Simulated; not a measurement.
All numbers below come from an electronic-structure code, DFT PBE, scalar-relativistic, plane waves, PAW. All cells share a 420 eV cutoff and Γ-centred k meshes spaced at most about 0.3 Å⁻¹ (about 0.25 or finer for metals, 2π included). Spin is collinear in cells that carry moments; the others ran without spin or lost their moments.

These are static total energies at zero pressure.

Two forms of Sc₅Pb₃ were relaxed alike.

A. (parallel moments up to 0.4 μB)

Space group Im-3m (No. 229). a = 7.294 Å, b = 7.294 Å, c = 7.294 Å, α = 90.00°, β = 90.00°, γ = 90.00°
| atom | site | symmetry | x | y | z |
| --- | --- | --- | --- | --- | --- |
| Sc | 2a | m-3m | 0.0000 | 0.0000 | 0.0000 |
| Sc | 8c | .-3m | 0.2500 | 0.2500 | 0.7500 |
| Pb | 6b | 4/mm.m | 0.5000 | 0.0000 | 0.0000 |

B. (no moments)

Space group P6_3/mcm (No. 193). a = 8.562 Å, b = 8.562 Å, c = 6.197 Å, α = 90.00°, β = 90.00°, γ = 120.00°
```
atom  site  symmetry       x       y       z
  Sc    4d       3.2  0.3333  0.6667  0.0000
  Sc    6g       m2m  0.2345  0.0000  0.2500
  Pb    6g       m2m  0.6063  0.0000  0.2500
```

Problem. Which form is favoured at zero pressure, and by what margin per atom?

Solution. B is lower, by 243 meV/atom. A has space group Im-3m (No. 229), 24.3 Å³/atom and no gap on its mesh; B has space group P6_3/mcm (No. 193), 24.6 Å³/atom and no gap. Counting all near atoms (those within 1.25 times the shortest distance at each site; a plus sign parts nearer from farther groups; a slash parts the counts of unlike sites), A has Sc 8+6, Pb 8+6 and B has Sc 7/8+6, Pb 11. Their magnetic states differ too. In A, Sc on a site of symmetry m-3m is surrounded by 8 Sc at 3.16 Å and 6 Pb at 3.65 Å; Sc on a site of symmetry -3m is surrounded by 2 Sc at 3.16 Å, 6 Pb at 3.16 Å and 6 Sc at 3.65 Å; Pb is surrounded by 8 Sc at 3.16 Å, 2 Sc at 3.65 Å and 4 Pb at 3.65 Å. In B, Sc on a site of symmetry 32 is surrounded by 6 Pb at 3.06 Å, 2 Sc at 3.10 Å and 6 Sc at 3.70 Å; Sc on a site of symmetry m2m has 2 Pb at 2.94 Å, 1 Pb at 3.18 Å, 2 Pb at 3.39 Å, 2 Sc at 3.48 Å and 8 Sc at 3.69–3.70 Å; around Pb lie 7 Sc at 2.94–3.18 Å, 2 Sc at 3.39 Å and 2 Pb at 3.59 Å. Origin: A, invented; B, reached from a cell as deposited in COD, among other starts.

Spin–orbit coupling, which can matter for Pb, is left out. Another magnetic order may lie lower. Cells relaxed within their symmetry can be saddle points.
